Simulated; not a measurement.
# CaFe2As2 (Fmmm): relaxation of cell and atoms with PBEsol

Aim: the relaxation of cell and atoms of CaFe2As2 with PBEsol.

Everything below comes from runs of the program. Logs are shortened: lines on timing, memory, paths and dates and some standing lists are left out, and cuts for length are marked.

## (1) The structure

The structure is orthorhombic, space group Fmmm (No. 69). The conventional cell has a = 5.488 Å, b = 5.495 Å, c = 11.802 Å, α = 90.00°, β = 90.00°, γ = 90.00°. As (site symmetry mm2) is surrounded by 4 Fe at 2.45 Å. Fe (site symmetry 222) is surrounded by 4 As at 2.45 Å and 4 Fe at 2.74 to 2.75 Å. Ca (site symmetry mmm) has 8 As at 3.11 Å and 8 Fe at 3.53 Å as nearest neighbours.

The cell is a database's computed one.

## (2) Relaxation of cell and atoms, PBEsol, collinear spin, ferromagnetic start

input.yaml

```yaml
crystal:
  lattice:
    - [0.0, 2.7476037344, 5.9011939204]
    - [2.7440008356, 0.0, 5.9011939204]
    - [2.7440008356, 2.7476037344, 0.0]
  atoms:
    - { symbol: As, position: [0.1237645, 0.1237645, 0.8762355] }
    - { symbol: As, position: [0.8762355, 0.8762355, 0.1237645] }
    - { symbol: Fe, position: [0.75, 0.75, 0.75], spin: 3.0 }
    - { symbol: Fe, position: [0.25, 0.25, 0.25], spin: 3.0 }
    - { symbol: Ca, position: [0.5, 0.5, 0.5] }
hamiltonian:
  xc: pbesol
  pseudopotentials: { kind: paw }
magnetization:
  spin_polarized: true
kpoints:
  mp_grid: { grid: [7, 7, 7] }
scf:
  occupations: { method: fermi_dirac, width: 0.05 }
output:
  forces: true
  stress: true
  eigenvalues: true
relax:
  f_tol: 0.01
  max_steps: 40
  cell: { stress_tol: 0.05 }
```

Potentials or basis: built-in PAW.

On the command line:

```sh
$ dft run input.yaml --threads 2 --pin off --max-ram 5632MiB --backend cpu --events-out ev --progress --plain --runs-dir out
```

The log of the run:

```text
Warning: RAYON_NUM_THREADS=2 ignored (pool sized by the plan → 2); use --threads N
Engine: dft, aarch64-unknown-linux-gnu
Pseudopotentials: kind: paw
Pseudopotential: As, paw, valence charge 15, recommended cutoff 420 eV (normal), As.paw
Pseudopotential: Fe, paw, valence charge 16, recommended cutoff 420 eV (normal), Fe.paw
Pseudopotential: Ca, paw, valence charge 10, recommended cutoff 420 eV (normal), Ca.paw
Functional definition: PBEsol
  exchange = pbesol_x
  correlation = pbesol_c
Crystal: 5 atoms, lattice volume = 88.983 Å³
Basis set: ecut = 420 eV, 1759 PW (Γ), exchange–correlation on 90×90×54 points (8 copies of the dense FFT grid, shifted against one another)
Bands: 47, of which v1, the nominal top of the filled ones, is band 36 counted from 1 (35 counted from 0)
Symmetry: 8 space group operations
Space group: Fmmm (ITA 69), of the structure as read, at distance tolerance 4.5e-5 Å
Magnetic group: BNS 69.521 (UNI 619), of the structure as read, at distance tolerance 4.5e-5 Å
k-points: 64 of 343
Non-local potential: As, projectors of the file, l = 0: 2, l = 1: 2, l = 2: 3, l = 3: 1
Non-local potential: Fe, projectors of the file, l = 0: 3, l = 1: 2, l = 2: 3, l = 3: 1
Non-local potential: Ca, projectors of the file, l = 0: 3, l = 1: 2, l = 2: 2
PAW form: soft (Blöchl's): semilocal exchange-correlation on the pseudo side does not see the compensation charge
PAW frozen core: As, regenerated for the run's functional, and the local potential with it (the file was generated under x = pbe(κ = 0.804, μ = 0.2195149727645171), c = pbe(β = 0.06672455060314922))
PAW frozen core: Fe, regenerated for the run's functional, and the local potential with it (the file was generated under x = pbe(κ = 0.804, μ = 0.2195149727645171), c = pbe(β = 0.06672455060314922))
PAW frozen core: Ca, regenerated for the run's functional, and the local potential with it (the file was generated under x = pbe(κ = 0.804, μ = 0.2195149727645171), c = pbe(β = 0.06672455060314922))
PAW one-centre angular grid: As, 590 points (default); XC on 64 Gauss nodes
PAW one-centre angular grid: Fe, 590 points (default); XC on 64 Gauss nodes
PAW one-centre angular grid: Ca, 110 points (default); XC on 64 Gauss nodes
Initial density: superposition of atomic densities (chi_scale 0.1, normalization cell, long waves kept (reshape's long-wave potential 0.02 eV rms))
Starting moments: Σ|m| = 6 μB on 2 of 5 sites
Initial wavefunctions: pseudopotential atomic-orbital guess
Functional: x = pbesol(κ = 0.804, μ = 0.12345679012345678), c = pbesol(β = 0.046)
SCF iter   1: F=—  HF=-20319.361595 eV  |F-HF|=—  |Δ(HF+E_count)|=         —  Δρ=3.10e-2 (↑2.50e-2 ↓3.10e-2)  dr2=4.31e0  dr2_m=7.91e-2  M=5.641 μB ∫|m|=5.952 μB  β_m=0.30  ethr=3.10e-3  ⟨swp⟩=7.7  Hψ=24958  notcnv=0  defer=10
Mixer restart at iter 1: flushing history
preconditioner: auto → Kerker (q_TF=auto, 2.634 Å⁻¹)  [metal: Δε(μ)=0.004 eV  Ē_g=6.417 eV  σ=0.050 eV  W_gap=0.02  n_scr=32 (ndim 8)  ℏωp=20.8 eV  f_vac=0.000  D(μ)=4.15/eV (n_scr^D=32)]
spin=Collinear: Kerker preconditioning applied to the charge; magnetization (m = ρ↑ − ρ↓) channel mixes plain (no charge-response kernel on spin).
SCF iter   2: F=—  HF=-20319.020569 eV  |F-HF|=—  |Δ(HF+E_count)|=   3.41e-1  Δρ=1.94e-2 (↑1.69e-2 ↓1.94e-2)  dr2=1.69e0  dr2_m=3.55e-2  M=5.554 μB ∫|m|=5.859 μB  β_m=0.51  ethr=3.10e-3  ⟨swp⟩=2.5  Hψ=8180  notcnv=0  defer=202
SCF iter   3: F=—  HF=-20319.651993 eV  |F-HF|=—  |Δ(HF+E_count)|=   6.31e-1  Δρ=1.09e-2 (↑1.03e-2 ↓1.09e-2)  dr2=3.27e-1  dr2_m=4.46e-2  M=5.286 μB ∫|m|=5.630 μB  β_m=0.61  ethr=2.34e-3  ⟨swp⟩=3.0  Hψ=10276  notcnv=0  defer=201
SCF iter   4: F=—  HF=-20319.756037 eV  |F-HF|=—  |Δ(HF+E_count)|=   1.04e-1  Δρ=1.27e-2 (↑3.98e-3 ↓1.27e-2)  dr2=3.08e-1  dr2_m=4.05e-2  M=5.064 μB ∫|m|=5.436 μB  β_m=0.32  ethr=4.54e-4  ⟨swp⟩=2.7  Hψ=8339  notcnv=0  defer=260
SCF iter   5: F=—  HF=-20319.785115 eV  |F-HF|=—  |Δ(HF+E_count)|=   2.91e-2  Δρ=8.31e-3 (↑8.31e-3 ↓3.15e-3)  dr2=4.79e-2  dr2_m=1.82e-2  M=4.933 μB ∫|m|=5.306 μB  β_m=0.57  ethr=4.28e-4  ⟨swp⟩=3.0  Hψ=9334  notcnv=0  defer=260
SCF iter   6: F=—  HF=-20319.775093 eV  |F-HF|=—  |Δ(HF+E_count)|=         —  Δρ=3.23e-3 (↑3.23e-3 ↓8.64e-4)  dr2=1.15e-2  dr2_m=1.63e-3  M=4.813 μB ∫|m|=5.175 μB  β_m=0.57  ethr=6.66e-5  ⟨swp⟩=2.5  Hψ=12398  notcnv=0  defer=241
Mixer restart at iter 6: flushing history
SCF iter   7: F=—  HF=-20319.777293 eV  |F-HF|=—  |Δ(HF+E_count)|=   2.20e-3  Δρ=7.46e-4 (↑7.46e-4 ↓5.10e-4)  dr2=2.16e-3  dr2_m=7.04e-5  M=4.825 μB ∫|m|=5.183 μB  β_m=0.68  ethr=1.60e-5  ⟨swp⟩=2.0  Hψ=8070  notcnv=0  defer=241
[... 176 lines left out ...]
the starting moments were not kept: the SCF closed with an absolute magnetisation of 1.9e-9 μB, where they sum to 6 μB in size (2 sites). That is at most 0.1 of that sum. Measured as dr2_m measures the in/out step, that magnetisation stands 2.1e-18 eV from none, at or under the dr2_threshold of 5.0e-11 eV: it is no larger than a step whose dr2_m would equal this threshold.
SCF 10 converged in 10 iterations: F = -20320.497900 eV  dr2 = 4.89e-12
relax step  10: F+E_penalty+E_count = -20320.49789952 eV  Δ(F+E_penalty+E_count) = +1.575e-3 eV  max|allowed force component| = 1.352e-3 eV/Å  Δτ_max = 0.0000 Å  P = -0.002 GPa  Ω = 78.676 Å³  stress off target by 2.23e-2 GPa  SCF on the basis re-selected at this cell (its energy is not comparable with the rows above)  (10 SCF iters)
basis re-selected at this cell: Δ(F+E_penalty+E_count) = +1.575e-3 eV, ΔP = +0.004 GPa vs the last step (what re-selecting the basis moved, of the pressure what is left beyond the Pulay correction that the steps carried, after the strain that the cell walked since its last selection, with what the two solves' SCF thresholds leave and, on support functions, any second-order correction that the steps lacked; it is no measure of the basis error at this ecutwfc). The dense FFT grid was sized anew with the basis: this SCF ran on 40×40×27 points, the steps before it on 45×45×27, so part of this shift can come from that change (see relax.cell in the input reference). This SCF's stress stands 2.23e-2 GPa from its target on what of the cell is left free (relax.cell.stress_tol is 5.00e-2 GPa) and its largest allowed force component is 1.35e-3 eV/Å (relax.f_tol is 1.00e-2 eV/Å): within both
SCF converged after 10 iterations
Magnetization: 0.0000 μB (36.0000 up, 36.0000 down)
Absolute magnetization: 0.0000 μB (∫|ρ↑−ρ↓|, with the PAW one-centre terms)
Spin contamination: 0.0000 ħ² per cell (⟨S²⟩ above its minimum at these occupations)
Per-site moments (μB) at R_I (Å): [(-5.999340606273791e-11, 0.9401278606839119), (-5.999344952568138e-11, 0.9401278606839122), (6.624149292272658e-10, 0.940127860683912), (6.624150230326204e-10, 0.9401278606839119), (-7.205849880879212e-11, 1.2820636494822055)]
Free energy (F): -20320.497900 eV
Harris-Foulkes:  -20320.497900 eV  (|F-HF|=3.64e-12)
Internal energy: -20320.475895 eV  (E = F + TS)
E sigma→0 (E₀):  -20320.486897 eV
Entropy (-TS):   -0.022004 eV (-4.401 meV/atom)
Fermi energy:    14.420709 eV
--- Per-component energies (eV) ---
  E_band       = -975.621631
  E_kinetic    = 1205.891368
  E_local      = -9643.684302  (includes V_loc(G=0)·N_el)
  E_nonlocal   = -832.804898
  E_hartree    = 4568.935211
  E_xc         = -533.395717
  E_vxc        = -639.780203  (∫ρ·V_xc dr)
  E_paw        = -7095.615990  (= ΣΔE_a)
  E_vpaw       = -203.115540  (= ΣTr[D̂ρ^β])
  E_aug_tail   = 0.001714  (compensation charges beyond the density's cutoff)
  E_ewald      = -7992.213337
  E_core_change = 2.410055  (= ΣΔE_core)
  E_smearing   = -0.022004  (= −TS)
  E_closure    = -0.000000  (closes the sum)
  Σ components = -20320.497900   (vs F -20320.497900, Δ=0.00e0)
--- Forces (eV/Å), atoms counted from 1 ---
  atom   1  As     0.00000000    -0.00000000     0.00135196
  atom   2  As    -0.00000000    -0.00000000    -0.00135196
  atom   3  Fe    -0.00000000    -0.00000000     0.00000000
  atom   4  Fe     0.00000000     0.00000000    -0.00000000
  atom   5  Ca     0.00000000     0.00000000     0.00000000
  max |Σ_I F_I| component: 1.73e-18 eV/Å
--- Stress (GPa, compression-positive) ---
        0.008811      -0.000000      -0.000000
       -0.000000       0.007734      -0.000000
       -0.000000      -0.000000      -0.022290
  P = ⅓ Tr σ = -0.0019 GPa (-0.019 kbar)
--- Band table (eV; the first three rows and the last of 128) ---
  k-point 0 ↑: bands = ["-71.8654", "-71.8492", "-38.2181", "-38.2181", "-38.1344", "-38.1344", "-37.9898", "-37.9709", "-26.1489", "-21.4503", "-21.4322", "-21.4322", "-21.4218", "-21.4218", "-21.4139", "-21.3764", "-21.3736", "-21.3600", "-21.3558", "-7.3000", "-7.3000", "-7.2471", "0.8786", "3.6638", "8.0119", "10.5505", "10.5505", "10.8918", "11.3957", "11.3957", "11.7885", "13.6596", "13.6776", "14.1640", "14.1640", "14.1667", "14.9108", "15.0697", "16.5762", "16.5762", "17.4327", "18.3407", "19.0905", "19.1069", "19.5349", "19.7282", "19.7282"]
  k-point 1 ↑: bands = ["-71.8645", "-71.8500", "-38.2143", "-38.2140", "-38.1389", "-38.1385", "-37.9888", "-37.9718", "-26.1479", "-21.4503", "-21.4329", "-21.4324", "-21.4223", "-21.4217", "-21.4138", "-21.3760", "-21.3734", "-21.3598", "-21.3560", "-7.3226", "-7.2976", "-7.2450", "1.0482", "3.5906", "8.2100", "10.2119", "10.5298", "10.9250", "11.1329", "11.3505", "11.9089", "13.5571", "13.7025", "14.0109", "14.0241", "14.0883", "14.9020", "15.0663", "16.2738", "16.6468", "18.1649", "18.6031", "18.8288", "19.2467", "19.6007", "19.7407", "20.0302"]
  k-point 2 ↑: bands = ["-71.8622", "-71.8522", "-38.2035", "-38.2024", "-38.1513", "-38.1502", "-37.9860", "-37.9742", "-26.1454", "-21.4504", "-21.4344", "-21.4326", "-21.4234", "-21.4215", "-21.4136", "-21.3751", "-21.3731", "-21.3594", "-21.3566", "-7.3725", "-7.2922", "-7.2399", "1.4947", "3.3882", "8.5992", "9.4365", "10.5114", "10.5331", "11.2262", "11.3373", "12.2229", "13.3582", "13.6500", "13.6511", "13.6871", "13.9854", "14.8744", "15.2983", "16.0792", "17.2798", "17.8642", "18.3710", "18.9401", "19.0617", "19.5416", "19.6019", "20.9961"]
  k-point 63 ↓: bands = ["-71.8645", "-71.8500", "-38.2143", "-38.2140", "-38.1389", "-38.1385", "-37.9889", "-37.9718", "-26.1476", "-21.4507", "-21.4339", "-21.4333", "-21.4213", "-21.4207", "-21.4134", "-21.3772", "-21.3723", "-21.3587", "-21.3572", "-7.3222", "-7.2975", "-7.2575", "2.0132", "2.1536", "8.8736", "10.5033", "10.5825", "10.7785", "10.9527", "11.4483", "11.9031", "13.1183", "13.7550", "14.0386", "14.1418", "15.0284", "15.1179", "15.6602", "16.5057", "17.2085", "17.6692", "17.9627", "18.0469", "18.2512", "18.7500", "18.9387", "21.2234"]
--- Relaxed structure (9 steps of the walk, 9 accepted, 1 SCFs on fresh bases) ---
  F+E_penalty+E_count = -20320.49789952 eV   max|allowed force component| = 1.352e-3 eV/Å   (the final SCF, on the basis selected at the relaxed cell)
  cell:  # Å, volume = 78.6758 Å³
    - [2.509615061643197e-32, 2.778592333479775, 5.095237025010113]
    - [2.778575330288157, 1.0678546389526217e-32, 5.095237025010113]
    - [2.778575330288157, 2.778592333479775, 1.1129927923298329e-32]
  atoms:
    - { symbol: As, position: [0.13665894274132068, 0.13665894274132068, 0.863341057258679] }
    - { symbol: As, position: [0.8633410572586794, 0.8633410572586794, 0.1366589427413204] }
    - { symbol: Fe, position: [0.7499999999999999, 0.7500000000000001, 0.75] }
    - { symbol: Fe, position: [0.25, 0.25, 0.24999999999999994] }
    - { symbol: Ca, position: [0.5, 0.5, 0.4999999999999999] }
```

Wall time 3.5 min (2 threads of Arm Neoverse V2, shared host); peak memory 0.69 GiB.

What came out:

- Free energy: -20320.4979 eV
- Relaxed volume: 15.74 Å³/atom
- Relaxed cell: a = 5.804 Å, b = 5.804 Å, c = 3.930 Å, α = 70.21°, β = 70.21°, γ = 39.58°
- Space group after relaxing (to 0.05 Å): I4/mmm (No. 139)
- Energy gained by relaxing: 144.2 meV/atom
- Ionic steps: 10
- Pressure after relaxing: 0.0 GPa
- Band gap on the k mesh: none (metal or under the smearing width)
- Net moment: 0.00 μB per cell
- Absolute moment: 0.00 μB per cell

The path:
```
step  energy change (eV)  largest force (eV/Å)  volume (Å³)
   1              0.0000                0.6138        88.98
   2             -0.1100                0.5245        84.06
   3             -0.3085                1.5806        82.63
   4             -0.5407                0.4501        78.89
   5             -0.6482                0.0279        80.68
   6             -0.7170                0.1767        79.61
   7             -0.7205                0.0453        78.37
   8             -0.7224                0.0306        78.73
   9             -0.7226                0.0009        78.68
  10             -0.7210                0.0014        78.68
```

Final structure:
```
As Fe Ca
1.0
     0.00000    2.77859    5.09524
     2.77858    0.00000    5.09524
     2.77858    2.77859    0.00000
As Fe Ca
2 2 1
Cartesian
  2.7786 2.7786 1.3926
  2.7786 2.7786 8.7979
  4.1679 4.1679 7.6429
  1.3893 1.3893 2.5476
  2.7786 2.7786 5.0952
```

Levels at points of the mesh, in eV from the Fermi level:
Spin up:
| k point | band 33 | band 34 | band 35 | band 36 | band 37 | band 38 | band 39 | band 40 |
| --- | --- | --- | --- | --- | --- | --- | --- | --- |
| (0.00, 0.00, 0.00) | -0.74 | -0.26 | -0.26 | -0.25 | 0.49 | 0.65 | 2.16 | 2.16 |
Spin down:
| k point | band 33 | band 34 | band 35 | band 36 | band 37 | band 38 | band 39 | band 40 |
| --- | --- | --- | --- | --- | --- | --- | --- | --- |
| (0.00, 0.00, 0.00) | -0.74 | -0.26 | -0.26 | -0.25 | 0.49 | 0.65 | 2.16 | 2.16 |

Caveat: the starting moments collapsed, and a magnetic state may lie lower; the plane-wave basis is chosen anew once the cell has moved, so the energies of steps on either side of that aren't comparable; the PAW data sets come from PBE, with cores solved anew for the run's functional, which leaves a small shift of forces and pressure; the starting moments weren't kept.
